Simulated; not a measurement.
# MnRh (Pm-3m): convergence with smearing width

Aim: find how far smearing width must go before the results for MnRh settle, at PBE. This setting moves, with any that are tied to it; all else stays.

All numbers are computed with an electronic-structure code; they aren't measurements. Logs are shortened: lines on timing, memory, paths and dates and some standing lists are left out, and cuts for length are marked.

## (1) The structure

It takes space group Pm-3m (No. 221, cubic). Conventional cell: a = 3.044 Å, b = 3.044 Å, c = 3.044 Å, α = 90.00°, β = 90.00°, γ = 90.00°. Rh (site symmetry m-3m) is surrounded by 8 Mn at 2.64 Å. Around Mn (site symmetry m-3m) lie 8 Rh at 2.64 Å.

## (2) With smearing width 0.3 eV

Input file input.yaml:

```yaml
crystal:
  lattice:
    - [3.044, 0.0, 0.0]
    - [0.0, 3.044, 0.0]
    - [0.0, 0.0, 3.044]
  atoms:
    - { symbol: Rh, position: [0.5, 0.5, 0.5], spin: 0.6 }
    - { symbol: Mn, position: [0.0, 0.0, 0.0], spin: 4.0 }
hamiltonian:
  xc: pbe
  pseudopotentials: { kind: paw }
magnetization:
  spin_polarized: true
kpoints:
  mp_grid: { grid: [7, 7, 7] }
scf:
  occupations: { method: gaussian, width: 0.3 }
output:
  forces: true
  stress: true
  eigenvalues: true
```

Potentials or basis: built-in PAW.

Started as:

```
dft run input.yaml --threads 2 --pin off --max-ram 5632MiB --backend cpu --events-out ev --progress --plain --runs-dir out
```

Standard output:

```text
Warning: RAYON_NUM_THREADS=2 ignored (pool sized by the plan → 2); use --threads N
Engine: dft, aarch64-unknown-linux-gnu
Pseudopotentials: kind: paw
Pseudopotential: Rh, paw, valence charge 17, recommended cutoff 420 eV (normal), Rh.paw
Pseudopotential: Mn, paw, valence charge 15, recommended cutoff 420 eV (normal), Mn.paw
Functional definition: PBE
  parameter kappa = 0.804
  parameter beta = 0.06672455060314922
  exchange = pbe_x(kappa = kappa, mu = beta*pi^2/3)
  correlation = pbe_c(beta = beta)
Crystal: 2 atoms, lattice volume = 28.206 Å³
Basis set: ecut = 420 eV, 515 PW (Γ), exchange–correlation on 48×48×48 points (8 copies of the dense FFT grid, shifted against one another)
Bands: 23, of which v1, the nominal top of the filled ones, is band 16 counted from 1 (15 counted from 0)
Symmetry: 48 space group operations
Space group: Pm-3m (ITA 221), of the structure as read, at distance tolerance 3.0e-5 Å
Magnetic group: BNS 221.92 (UNI 1594), of the structure as read, at distance tolerance 3.0e-5 Å
k-points: 20 of 343
Non-local potential: Rh, projectors of the file, l = 0: 3, l = 1: 2, l = 2: 2, l = 3: 1
Non-local potential: Mn, projectors of the file, l = 0: 3, l = 1: 2, l = 2: 3, l = 3: 1
PAW form: soft (Blöchl's): semilocal exchange-correlation on the pseudo side does not see the compensation charge
PAW one-centre angular grid: Rh, 590 points (default); XC on 64 Gauss nodes
PAW one-centre angular grid: Mn, 590 points (default); XC on 64 Gauss nodes
Initial density: superposition of atomic densities (chi_scale 0.1, normalization cell)
Starting moments: Σ|m| = 4.6 μB on 2 of 2 sites
Initial wavefunctions: pseudopotential atomic-orbital guess
Functional: x = pbe(κ = 0.804, μ = 0.2195149727645171), c = pbe(β = 0.06672455060314922)
SCF iter   1: F=—  HF=-10302.713775 eV  |F-HF|=—  |Δ(HF+E_count)|=         —  Δρ=5.36e-2 (↑5.36e-2 ↓5.11e-2)  dr2=2.56e0  dr2_m=1.68e-1  M=3.968 μB ∫|m|=3.989 μB  β_m=0.30  ethr=3.10e-3  ⟨swp⟩=4.2  Hψ=3346  notcnv=0
Mixer restart at iter 1: flushing history
preconditioner: auto → none  [metal: Δε(μ)=0.038 eV  Ē_g=8.847 eV  σ=0.300 eV  W_gap=0.07  n_scr=6 (ndim 8)  ℏωp=28.0 eV  f_vac=0.000  D(μ)=1.69/eV (n_scr^D=18)  sad-step TF]
SCF iter   2: F=—  HF=-10302.094113 eV  |F-HF|=—  |Δ(HF+E_count)|=   6.20e-1  Δρ=3.26e-2 (↑2.98e-2 ↓3.26e-2)  dr2=9.81e-1  dr2_m=6.02e-2  M=3.988 μB ∫|m|=4.022 μB  β_m=0.50  ethr=3.10e-3  ⟨swp⟩=2.0  Hψ=1441  notcnv=0  defer=31
SCF iter   3: F=—  HF=-10302.077765 eV  |F-HF|=—  |Δ(HF+E_count)|=   1.63e-2  Δρ=1.94e-2 (↑1.94e-2 ↓1.18e-2)  dr2=2.54e-1  dr2_m=9.85e-3  M=4.038 μB ∫|m|=4.086 μB  β_m=0.41  ethr=3.07e-3  ⟨swp⟩=2.0  Hψ=1484  notcnv=0  defer=38
SCF iter   4: F=—  HF=-10302.029945 eV  |F-HF|=—  |Δ(HF+E_count)|=   4.78e-2  Δρ=8.20e-3 (↑8.20e-3 ↓5.73e-3)  dr2=1.42e-2  dr2_m=5.90e-3  M=4.053 μB ∫|m|=4.105 μB  β_m=0.51  ethr=7.93e-4  ⟨swp⟩=2.2  Hψ=1536  notcnv=0  defer=40
SCF iter   5: F=—  HF=-10302.068807 eV  |F-HF|=—  |Δ(HF+E_count)|=   3.89e-2  Δρ=2.87e-3 (↑2.87e-3 ↓2.14e-3)  dr2=2.57e-3  dr2_m=8.70e-4  M=4.060 μB ∫|m|=4.119 μB  β_m=0.76  ethr=4.44e-5  ⟨swp⟩=2.3  Hψ=1501  notcnv=0  defer=40
SCF iter   6: F=—  HF=-10302.076203 eV  |F-HF|=—  |Δ(HF+E_count)|=   7.40e-3  Δρ=1.11e-3 (↑1.11e-3 ↓9.19e-4)  dr2=4.81e-4  dr2_m=1.41e-4  M=4.063 μB ∫|m|=4.127 μB  β_m=0.87  ethr=8.03e-6  ⟨swp⟩=2.1  Hψ=1277  notcnv=0  defer=38
SCF iter   7: F=—  HF=-10302.076565 eV  |F-HF|=—  |Δ(HF+E_count)|=   3.62e-4  Δρ=5.35e-4 (↑5.35e-4 ↓2.11e-4)  dr2=6.33e-5  dr2_m=2.41e-5  M=4.062 μB ∫|m|=4.127 μB  β_m=0.93  ethr=1.50e-6  ⟨swp⟩=2.0  Hψ=1432  notcnv=0  defer=37
SCF iter   8: F=—  HF=-10302.076550 eV  |F-HF|=—  |Δ(HF+E_count)|=   1.49e-5  Δρ=1.73e-4 (↑1.73e-4 ↓4.15e-5)  dr2=1.48e-5  dr2_m=1.26e-6  M=4.063 μB ∫|m|=4.128 μB  β_m=0.90  ethr=1.98e-7  ⟨swp⟩=2.2  Hψ=1280  notcnv=0  defer=37
SCF iter   9: F=—  HF=-10302.076548 eV  |F-HF|=—  |Δ(HF+E_count)|=   1.92e-6  Δρ=2.84e-5 (↑2.84e-5 ↓8.73e-6)  dr2=1.27e-7  dr2_m=8.00e-8  M=4.063 μB ∫|m|=4.128 μB  β_m=0.86  ethr=4.62e-8  ⟨swp⟩=2.0  Hψ=1079  notcnv=0  defer=37
SCF iter  10: F=—  HF=-10302.076548 eV  |F-HF|=—  |Δ(HF+E_count)|=   4.06e-8  Δρ=3.24e-6 (↑3.24e-6 ↓2.53e-6)  dr2=4.04e-10  dr2_m=2.02e-9  M=4.063 μB ∫|m|=4.128 μB  β_m=0.93  ethr=3.96e-10  ⟨swp⟩=2.4  Hψ=1407  notcnv=0  defer=38
SCF iter  11: F=-10302.076548 eV  HF=-10302.076548 eV  |F-HF|=2.07e-10  |Δ(HF+E_count)|=  6.37e-11  Δρ=5.23e-7 (↑5.00e-7 ↓5.23e-7)  dr2=2.28e-10  dr2_m=1.18e-11  M=4.063 μB ∫|m|=4.128 μB  ethr=1.26e-12  ⟨swp⟩=4.2  Hψ=3133  notcnv=0
SCF 1 converged in 11 iterations: F = -10302.076548 eV  dr2 = 2.28e-10
SCF converged after 11 iterations
Magnetization: 4.0627 μB (18.0314 up, 13.9686 down)
Absolute magnetization: 4.1270 μB (∫|ρ↑−ρ↓|, with the PAW one-centre terms)
Spin contamination: 0.1275 ħ² per cell (⟨S²⟩ above its minimum at these occupations)
Per-site moments (μB) at R_I (Å): [(0.48070472767238276, 1.0874247982619303), (3.4845852142279283, 1.0874247982619303)]
Free energy (F): -10302.076548 eV
Harris-Foulkes:  -10302.076548 eV  (|F-HF|=2.07e-10)
Internal energy: -10301.993352 eV  (E = F + TS)
E sigma→0 (E₀):  -10302.034950 eV
Entropy (-TS):   -0.083196 eV (-41.598 meV/atom)
Fermi energy:    18.308137 eV
--- Per-component energies (eV) ---
  E_band       = -333.284702
  E_kinetic    = 874.033195
  E_local      = -3459.976805  (includes V_loc(G=0)·N_el)
  E_nonlocal   = 600.915497
  E_hartree    = 1323.465136
  E_xc         = -334.458459
  E_vxc        = -422.523719  (∫ρ·V_xc dr)
  E_paw        = -4889.202611  (= ΣΔE_a)
  E_vpaw       = -572.664193  (= ΣTr[D̂ρ^β])
  E_aug_tail   = 0.000860  (compensation charges beyond the density's cutoff)
  E_ewald      = -4416.770166
  E_smearing   = -0.083196  (= −TS)
  E_closure    = 0.000000  (closes the sum)
  Σ components = -10302.076548   (vs F -10302.076548, Δ=0.00e0)
--- Forces (eV/Å), atoms counted from 1 ---
  atom   1  Rh     0.00000000    -0.00000000    -0.00000000
  atom   2  Mn    -0.00000000    -0.00000000    -0.00000000
  max |Σ_I F_I| component: 9.74e-29 eV/Å
--- Stress (GPa, compression-positive) ---
       -1.756270       0.000000       0.000000
        0.000000      -1.756270       0.000000
        0.000000       0.000000      -1.756270
  P = ⅓ Tr σ = -1.7563 GPa (-17.563 kbar)
--- Band table (eV; the first three rows and the last of 40) ---
  k-point 0 ↑: bands = ["-62.5866", "-60.1273", "-31.3022", "-31.3022", "-31.3022", "-27.9712", "-27.9712", "-27.9712", "10.5025", "13.1074", "13.1074", "15.7049", "15.7049", "15.7049", "17.2171", "17.2171", "18.6080", "18.6080", "18.6080", "26.8908", "26.8908", "26.8908", "34.0147"]
  k-point 1 ↑: bands = ["-62.5857", "-60.1264", "-31.3094", "-31.3003", "-31.3003", "-27.9934", "-27.9713", "-27.9713", "10.8920", "13.2865", "13.3320", "15.7059", "15.7059", "15.8300", "16.9946", "17.3044", "18.1737", "18.1737", "18.4552", "25.1248", "27.7562", "27.7562", "33.6668"]
  k-point 2 ↑: bands = ["-62.5836", "-60.1242", "-31.3256", "-31.2959", "-31.2959", "-28.0431", "-27.9716", "-27.9716", "11.9520", "13.7987", "13.8405", "15.7630", "15.7630", "16.1824", "16.3825", "17.2976", "17.2976", "17.5434", "18.0408", "22.1667", "29.8889", "29.8889", "32.9788"]
  k-point 19 ↓: bands = ["-59.6965", "-58.7271", "-27.7128", "-27.6709", "-27.6709", "-27.5370", "-27.5370", "-27.4946", "14.5727", "14.7398", "14.7398", "17.2885", "17.2885", "17.3529", "18.9511", "18.9511", "20.9307", "20.9307", "25.1381", "26.8138", "26.8138", "27.5743", "29.0051"]
```

Run time: 1.3 s. Hardware: 2 threads of Arm Neoverse V2, shared host; peak memory 0.3 GiB.

Results:

```
Free energy            : -10302.0765 eV
Pressure               : -1.8 GPa
Band gap on the k mesh : none (metal or under the smearing width)
Net moment             : 4.06 μB per cell
Absolute moment        : 4.13 μB per cell
Site moments           : Rh +0.48; Mn +3.48 μB
```

## (3) With smearing width 0.2 eV

Edit input.yaml of step 2 so:

```diff
@@ -16,3 +16,3 @@
 scf:
-  occupations: { method: gaussian, width: 0.3 }
+  occupations: { method: gaussian, width: 0.2 }
 output:
```

Potentials or basis: built-in PAW.

Started as:

```
dft run input.yaml --threads 2 --pin off --max-ram 5632MiB --backend cpu --events-out ev --progress --plain --runs-dir out
```

It took 1.3 s on 2 threads of Arm Neoverse V2, shared host; peak memory 0.3 GiB.

Results:

| Property | Result |
| --- | --- |
| Free energy | -10302.0524 eV |
| Pressure | -1.9 GPa |
| Band gap on the k mesh | none (metal or under the smearing width) |
| Net moment | 4.07 μB per cell |
| Absolute moment | 4.13 μB per cell |
| Site moments | Rh +0.49; Mn +3.48 μB |

## (4) With smearing width 0.15 eV

Edit input.yaml of step 3 so:

```diff
@@ -16,3 +16,3 @@
 scf:
-  occupations: { method: gaussian, width: 0.2 }
+  occupations: { method: gaussian, width: 0.15 }
 output:
```

Started as:

```
dft run input.yaml --threads 2 --pin off --max-ram 5632MiB --backend cpu --events-out ev --progress --plain --runs-dir out
```

Run time: 1.3 s. Hardware: 2 threads of Arm Neoverse V2, shared host; peak memory 0.3 GiB.

Results:

```
Free energy            : -10302.0433 eV
Pressure               : -2.0 GPa
Band gap on the k mesh : none (metal or under the smearing width)
Net moment             : 4.07 μB per cell
Absolute moment        : 4.13 μB per cell
Site moments           : Rh +0.49; Mn +3.48 μB
```

## (5) With smearing width 0.1 eV

Edit input.yaml of step 4 so:

```diff
@@ -16,3 +16,3 @@
 scf:
-  occupations: { method: gaussian, width: 0.15 }
+  occupations: { method: gaussian, width: 0.1 }
 output:
```

Started as:

```
dft run input.yaml --threads 2 --pin off --max-ram 5632MiB --backend cpu --events-out ev --progress --plain --runs-dir out
```

Run time: 1.3 s. Hardware: 2 threads of Arm Neoverse V2, shared host; peak memory 0.31 GiB.

Results:

| Item | Value |
| --- | --- |
| Free energy | -10302.0365 eV |
| Pressure | -2.1 GPa |
| Band gap on the k mesh | none (metal or under the smearing width) |
| Net moment | 4.07 μB per cell |
| Absolute moment | 4.13 μB per cell |
| Site moments | Rh +0.50; Mn +3.47 μB |

## (6) With smearing width 0.05 eV

Edit input.yaml of step 5 so:

```diff
@@ -16,3 +16,3 @@
 scf:
-  occupations: { method: gaussian, width: 0.1 }
+  occupations: { method: gaussian, width: 0.05 }
 output:
```

Potentials or basis: built-in PAW.

Started as:

```
dft run input.yaml --threads 2 --pin off --max-ram 5632MiB --backend cpu --events-out ev --progress --plain --runs-dir out
```

Wall time 1.3 s (2 threads of Arm Neoverse V2, shared host); peak memory 0.3 GiB.

It converged, with:

* Free energy: -10302.0319 eV
* Pressure: -2.2 GPa
* Band gap on the k mesh: none (metal or under the smearing width)
* Net moment: 4.07 μB per cell
* Absolute moment: 4.13 μB per cell
* Site moments: Rh +0.50; Mn +3.47 μB

## (7) With smearing width 0.025 eV

Edit input.yaml of step 6 so:

```diff
@@ -16,3 +16,3 @@
 scf:
-  occupations: { method: gaussian, width: 0.05 }
+  occupations: { method: gaussian, width: 0.025 }
 output:
```

Started as:

```
dft run input.yaml --threads 2 --pin off --max-ram 5632MiB --backend cpu --events-out ev --progress --plain --runs-dir out
```

Run time: 1.4 s. Hardware: 2 threads of Arm Neoverse V2, shared host; peak memory 0.3 GiB.

It converged, with:

```
Free energy            : -10302.0306 eV
Pressure               : -2.2 GPa
Band gap on the k mesh : none (metal or under the smearing width)
Net moment             : 4.07 μB per cell
Absolute moment        : 4.13 μB per cell
Site moments           : Rh +0.50; Mn +3.47 μB
```

## (8) With smearing width 0.01 eV

Edit input.yaml of step 7 so:

```diff
@@ -16,3 +16,3 @@
 scf:
-  occupations: { method: gaussian, width: 0.025 }
+  occupations: { method: gaussian, width: 0.01 }
 output:
```

Started as:

```
dft run input.yaml --threads 2 --pin off --max-ram 5632MiB --backend cpu --events-out ev --progress --plain --runs-dir out
```

Wall time 1.4 s (2 threads of Arm Neoverse V2, shared host); peak memory 0.31 GiB.

The run converged. Its results:

```yaml
Free_energy: -10302.0300 eV
Pressure: -2.3 GPa
Band_gap_on_the_k_mesh: none (metal or under the smearing width)
Net_moment: 4.07 μB per cell
Absolute_moment: 4.13 μB per cell
Site_moments: Rh +0.50; Mn +3.46 μB
```

## (9) With smearing width 0.005 eV

Edit input.yaml of step 8 so:

```diff
@@ -16,3 +16,3 @@
 scf:
-  occupations: { method: gaussian, width: 0.01 }
+  occupations: { method: gaussian, width: 0.005 }
 output:
```

Potentials or basis: built-in PAW.

Started as:

```
dft run input.yaml --threads 2 --pin off --max-ram 5632MiB --backend cpu --events-out ev --progress --plain --runs-dir out
```

It took 1.4 s on 2 threads of Arm Neoverse V2, shared host; peak memory 0.31 GiB.

Results (log left out):

```yaml
Free_energy: -10302.0299 eV
Pressure: -2.3 GPa
Band_gap_on_the_k_mesh: none (metal or under the smearing width)
Net_moment: 4.07 μB per cell
Absolute_moment: 4.13 μB per cell
Site_moments: Rh +0.50; Mn +3.46 μB
```

## (10) The series at a glance

```
smearing width  energy less the tightest run, at zero smearing (meV/atom)  pressure (GPa)  SCF cycles  CPU time (s)  peak memory (GiB)
        0.3 eV                                                      -2.52           -1.76          11           2.4                0.3
        0.2 eV                                                      -1.09           -1.92          11           2.4                0.3
       0.15 eV                                                      -0.76           -2.00          11           2.4                0.3
        0.1 eV                                                      -0.41           -2.09          11           2.4               0.31
       0.05 eV                                                      -0.21           -2.19          11           2.4                0.3
      0.025 eV                                                      -0.09           -2.23          11           2.5                0.3
       0.01 eV                                                       0.01           -2.26          11           2.5               0.31
      0.005 eV                                                       0.00           -2.28          11           2.5               0.31
```

Against the tightest run, the energy stays within 1 meV/atom from 0.15 eV on; the pressure stays within 0.1 GPa from 0.05 eV on. Narrower smearing needs a denser k mesh, so at a fixed mesh the narrowest width isn't the most accurate. The tightest run that finished is the yardstick and may itself not be fully converged.
